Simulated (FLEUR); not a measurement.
# GeSe (Pnma) in FLEUR: a series of runs, part 2 of 2

FLEUR MaX-R8.1 (later development tree). The steps go on from the part before.

**3. Equation of state, LDA (Moruzzi-Janak-Williams), 21.21 Å³/atom (volume scaled by 0.94)**

Changes to inp.xml since step 2:

```diff
@@ -6,3 +6,3 @@
    <calculationSetup>
-      <cutoffs Kmax="3.8" Gmax="11.8" GmaxXC="11.8" numbands="0"/>
+      <cutoffs Kmax="3.86" Gmax="12.0" GmaxXC="12.0" numbands="0"/>
       <scfLoop itmax="60" minDistance="0.00001" maxIterBroyd="15" imix="Anderson" alpha="0.05" precondParam="0.0" spinf="2.0" sdNocoIR="T"/>
@@ -24,3 +24,3 @@
       <xi:include xmlns:xi="http://www.w3.org/2001/XInclude" href="sym.xml"> </xi:include>
-      <bulkLattice scale="1.0">
+      <bulkLattice scale="0.9795861087">
          <bravaisMatrix>
@@ -34,3 +34,3 @@
       <species name="Selenium (Se)" element="Se" atomicNumber="34">
-         <mtSphere radius="2.22" gridPoints="735" logIncrement="0.017"/>
+         <mtSphere radius="2.15" gridPoints="735" logIncrement="0.017"/>
          <atomicCutoffs lmax="9" lnonsphr="7"/>
@@ -49,3 +49,3 @@
       <species name="Germanium (Ge)" element="Ge" atomicNumber="32">
-         <mtSphere radius="2.22" gridPoints="735" logIncrement="0.017"/>
+         <mtSphere radius="2.15" gridPoints="735" logIncrement="0.017"/>
          <atomicCutoffs lmax="9" lnonsphr="7"/>
```

Potentials or basis: all-electron, FLAPW.

Started as:

```
> inpgen -f crystal.txt -profile fastHighL
> # inp.xml edited to the form shown
> fleur_MPI
```

Run time: 9.2 min. Hardware: 1 thread of Arm Neoverse V2, shared host; peak memory 0.19 GiB.

The run converged. Its results:

- Free energy: -492321.9687 eV
- Band gap on the k mesh: 0.44 eV, indirect (least direct gap 0.56 eV)
- Valence electrons inside the program's atomic spheres: Se 13.77; Ge 19.84 (radii Se 2.15, Ge 2.15 bohr)

Caveat: an odd mesh through Γ misses points on the zone boundary, where band edges often lie.

**4. Equation of state, LDA (Moruzzi-Janak-Williams), 21.66 Å³/atom (volume scaled by 0.96)**

Changes to inp.xml since step 3:

```diff
@@ -24,3 +24,3 @@
       <xi:include xmlns:xi="http://www.w3.org/2001/XInclude" href="sym.xml"> </xi:include>
-      <bulkLattice scale="0.9795861087">
+      <bulkLattice scale="0.9864848297">
          <bravaisMatrix>
```

Started as:

```
> inpgen -f crystal.txt -profile fastHighL
> # inp.xml edited to the form shown
> fleur_MPI
```

Wall time 9 min (1 thread of Arm Neoverse V2, shared host); peak memory 0.19 GiB.

It converged, with:

```
Free energy                                           : -492322.0089 eV
Band gap on the k mesh                                : 0.49 eV, indirect (least direct gap 0.60 eV)
Valence electrons inside the program's atomic spheres : Se 13.75; Ge 19.83 (radii Se 2.15, Ge 2.15 bohr)
```

Caveat: an odd mesh through Γ misses points on the zone boundary, where band edges often lie.

**5. Equation of state, LDA (Moruzzi-Janak-Williams), 22.57 Å³/atom**

Changes to inp.xml since step 4:

```diff
@@ -24,3 +24,3 @@
       <xi:include xmlns:xi="http://www.w3.org/2001/XInclude" href="sym.xml"> </xi:include>
-      <bulkLattice scale="0.9864848297">
+      <bulkLattice scale="1.0000000000">
          <bravaisMatrix>
```

Started as:

```
> inpgen -f crystal.txt -profile fastHighL
> # inp.xml edited to the form shown
> fleur_MPI
```

Wall time 9.7 min (1 thread of Arm Neoverse V2, shared host); peak memory 0.2 GiB.

The run converged. Its results:

| Quantity | Value |
| --- | --- |
| Free energy | -492321.9924 eV |
| Band gap on the k mesh | 0.58 eV, indirect (least direct gap 0.68 eV) |
| Valence electrons inside the program's atomic spheres | Se 13.73; Ge 19.80 (radii Se 2.15, Ge 2.15 bohr) |

Caveat: an odd mesh through Γ misses points on the zone boundary, where band edges often lie.

**6. Equation of state, LDA (Moruzzi-Janak-Williams), 23.47 Å³/atom (volume scaled by 1.04)**

Changes to inp.xml since step 5:

```diff
@@ -24,3 +24,3 @@
       <xi:include xmlns:xi="http://www.w3.org/2001/XInclude" href="sym.xml"> </xi:include>
-      <bulkLattice scale="1.0000000000">
+      <bulkLattice scale="1.0131594038">
          <bravaisMatrix>
```

Potentials or basis: all-electron, FLAPW.

Started as:

```
> inpgen -f crystal.txt -profile fastHighL
> # inp.xml edited to the form shown
> fleur_MPI
```

Run time: 12 min. Hardware: 1 thread of Arm Neoverse V2, shared host; peak memory 0.21 GiB.

Results (log left out):

```
Free energy                                           : -492321.8668 eV
Band gap on the k mesh                                : 0.65 eV, indirect (least direct gap 0.75 eV)
Valence electrons inside the program's atomic spheres : Se 13.71; Ge 19.78 (radii Se 2.15, Ge 2.15 bohr)
```

Caveat: an odd mesh through Γ misses points on the zone boundary, where band edges often lie.

**7. Band structure, PW91**

Changes to inp.xml since step 6:

```diff
@@ -6,6 +6,6 @@
    <calculationSetup>
-      <cutoffs Kmax="3.86" Gmax="12.0" GmaxXC="12.0" numbands="0"/>
+      <cutoffs Kmax="3.8" Gmax="11.8" GmaxXC="11.8" numbands="0"/>
       <scfLoop itmax="60" minDistance="0.00001" maxIterBroyd="15" imix="Anderson" alpha="0.05" precondParam="0.0" spinf="2.0" sdNocoIR="T"/>
       <coreElectrons ctail="T" frcor="F" kcrel="0" coretail_lmax="0"/>
-      <xcFunctional name="mjw" relativisticCorrections="F"/>
+      <xcFunctional name="pw91" relativisticCorrections="F"/>
       <magnetism jspins="1"/>
@@ -24,3 +24,3 @@
       <xi:include xmlns:xi="http://www.w3.org/2001/XInclude" href="sym.xml"> </xi:include>
-      <bulkLattice scale="1.0131594038">
+      <bulkLattice scale="1.0">
          <bravaisMatrix>
@@ -34,3 +34,3 @@
       <species name="Selenium (Se)" element="Se" atomicNumber="34">
-         <mtSphere radius="2.15" gridPoints="735" logIncrement="0.017"/>
+         <mtSphere radius="2.22" gridPoints="735" logIncrement="0.017"/>
          <atomicCutoffs lmax="9" lnonsphr="7"/>
@@ -49,3 +49,3 @@
       <species name="Germanium (Ge)" element="Ge" atomicNumber="32">
-         <mtSphere radius="2.15" gridPoints="735" logIncrement="0.017"/>
+         <mtSphere radius="2.22" gridPoints="735" logIncrement="0.017"/>
          <atomicCutoffs lmax="9" lnonsphr="7"/>
```

crystal.txt reads:

```
GeSe
&input cartesian=F /
10.7900000000  0.0000000000  0.0000000000
0.0000000000  3.8200000000  0.0000000000
0.0000000000  0.0000000000  4.3800000000
1.8897261246
1.0 1.0 1.0

8
34 0.1480000000  0.2500000000  0.5030000000
34 0.6480000000  0.2500000000  0.9970000000
34 0.3520000000  0.7500000000  0.0030000000
34 0.8520000000  0.7500000000  0.4970000000
32 0.8790000000  0.2500000000  0.1060000000
32 0.3790000000  0.2500000000  0.3940000000
32 0.6210000000  0.7500000000  0.6060000000
32 0.1210000000  0.7500000000  0.8940000000

&kpt div1=3 div2=7 div3=6 gamma=T /
```

Changes to inp.xml (bands) since step 2:

```diff
@@ -9,3 +9,3 @@
       <coreElectrons ctail="T" frcor="F" kcrel="0" coretail_lmax="0"/>
-      <xcFunctional name="mjw" relativisticCorrections="F"/>
+      <xcFunctional name="pw91" relativisticCorrections="F"/>
       <magnetism jspins="1"/>
```

Started as:

```
> inpgen -f crystal.txt -profile fastHighL
> # inp.xml edited to the form shown
> fleur_MPI
> fleur_MPI   # second run, on inp.xml (bands)
```

Wall time 11 min (1 thread of Arm Neoverse V2, shared host); peak memory 0.19 GiB.

Results (log left out):

```
Free energy                                           : -493106.0771 eV
Band gap on the k mesh                                : 0.65 eV, indirect (least direct gap 0.74 eV)
Band gap along the path                               : 0.68 eV, indirect (least direct gap 0.74 eV)
Valence electrons inside the program's atomic spheres : Se 13.97; Ge 19.95 (radii Se 2.22, Ge 2.22 bohr)
```

Levels at the corners of the path, in eV from the valence-band top:
```tsv
point	band 73	band 74	band 75	band 76	band 77	band 78	band 79	band 80
Γ	-1.29	-1.07	-0.78	-0.06	0.68	2.71	2.80	2.80
X	-1.45	-1.45	-1.18	-1.18	1.20	1.20	1.26	1.26
S	-2.23	-2.23	-1.52	-1.52	3.00	3.00	3.31	3.31
Y	-0.97	-0.97	-0.36	-0.36	1.38	1.38	2.13	2.13
Γ	-1.29	-1.07	-0.78	-0.06	0.68	2.71	2.80	2.80
Z	-1.60	-1.60	-0.36	-0.36	2.41	2.41	2.56	2.56
U	-1.57	-1.57	-1.57	-1.57	1.53	1.53	1.53	1.53
R	-1.46	-1.46	-1.46	-1.46	2.61	2.61	2.61	2.61
T	-0.61	-0.61	-0.46	-0.46	1.43	1.43	2.10	2.10
Z	-1.60	-1.60	-0.36	-0.36	2.41	2.41	2.56	2.56
Y	-0.97	-0.97	-0.36	-0.36	1.38	1.38	2.13	2.13
T	-0.61	-0.61	-0.46	-0.46	1.43	1.43	2.10	2.10
U	-1.57	-1.57	-1.57	-1.57	1.53	1.53	1.53	1.53
X	-1.45	-1.45	-1.18	-1.18	1.20	1.20	1.26	1.26
S	-2.23	-2.23	-1.52	-1.52	3.00	3.00	3.31	3.31
R	-1.46	-1.46	-1.46	-1.46	2.61	2.61	2.61	2.61
```

Core levels (eV from the Fermi level):
```
atom                                                                                                 levels
1 Se  1s1/2 -12497.8, 2s1/2 -1601.4, 2p1/2 -1436.3, 2p3/2 -1394.5, 3s1/2 -208.1, 3p1/2 -151.6, 3p3/2 -145.8
2 Se  1s1/2 -12497.8, 2s1/2 -1601.4, 2p1/2 -1436.3, 2p3/2 -1394.5, 3s1/2 -208.1, 3p1/2 -151.6, 3p3/2 -145.8
3 Se  1s1/2 -12497.8, 2s1/2 -1601.4, 2p1/2 -1436.3, 2p3/2 -1394.5, 3s1/2 -208.1, 3p1/2 -151.6, 3p3/2 -145.8
4 Se  1s1/2 -12497.8, 2s1/2 -1601.4, 2p1/2 -1436.3, 2p3/2 -1394.5, 3s1/2 -208.1, 3p1/2 -151.6, 3p3/2 -145.8
5 Ge                                            1s1/2 -10955.9, 2s1/2 -1367.2, 2p1/2 -1215.9, 2p3/2 -1184.0
6 Ge                                            1s1/2 -10955.9, 2s1/2 -1367.2, 2p1/2 -1215.9, 2p3/2 -1184.0
```
